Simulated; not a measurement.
**SnPt₃ under pressure: fit and missing row**

SnPt₃, Pm-3m, a = 4.006 Å. The structure is a COD entry; whether it is the stable form wasn't checked. The program: PBEsol, PAW, 420 eV, Γ-centred 10×10×10 mesh on 4 atoms, Gaussian smearing 0.10 eV; no spin polarisation. Cell and atoms are relaxed at each pressure, and no other structure is tried, so the rows at high pressure may lie past a change of phase.

```tsv
V (Å³/atom)	P (GPa)
?	59.99
14.545	29.98
15.197	15.00
15.569	8.00
15.874	2.98
16.077	-0.03
16.294	-3.00
```

Task: Take V0 = 16.077 Å³/atom, count pressures from its P0 = -0.03 GPa, fit the third-order Birch–Murnaghan form to the other rows, and predict the missing volume.

Result: With the Eulerian strain f = ½[(V0/V)^(2/3) − 1] and y = (P − P0)/[3f(1 + 2f)^(5/2)], the form is the line y = B0 + 1.5 B0 (B0′ − 4) f. Rows (f, y): 0.03452, 245.2; 0.01912, 238.6; 0.01082, 234.5; 0.00425, 231.1; -0.00445, 227.5. Means f = 0.01285, y = 235.38; Σ(Δf)² = 0.0008863, ΣΔfΔy = 0.4079; the slope is their ratio. y = 229.5 + 460.3 f GPa, so B0 = 229.5 GPa and B0′ = 4 + 2 × (460.3)/(3 × 229.5) = 5.34. P = 59.99 GPa is met at f = 0.05899 (y = 256.65), so V = V0 (1 + 2f)^(−3/2) = 13.601 Å³/atom. The run gave 13.593 Å³/atom, so the fit is 0.008 Å³/atom too high, a small miss on the scale of the series. The form still works here, 91 % of the fitted range beyond its end.

The mesh isn't the same in all rows (10×10×10, 12×12×12). Spin–orbit coupling is left out, which can shift energies with elements as heavy as these.

Timing: 7 of the runs behind this (inputs of 4 atoms) took 29 to 69 s of wall time each (median 38 s), on one thread of Arm Neoverse V2 or Intel Xeon at 2.5 GHz (Skylake/Cascade Lake). Of these: PBEsol cell relaxation, 69 s. Launch command: `dft run input.yaml --threads 1 --pin off --max-ram 2560MiB --backend cpu --events-out ev --progress --plain --runs-dir out`. The hosts were shared, so the times are rough. The program was a development build.
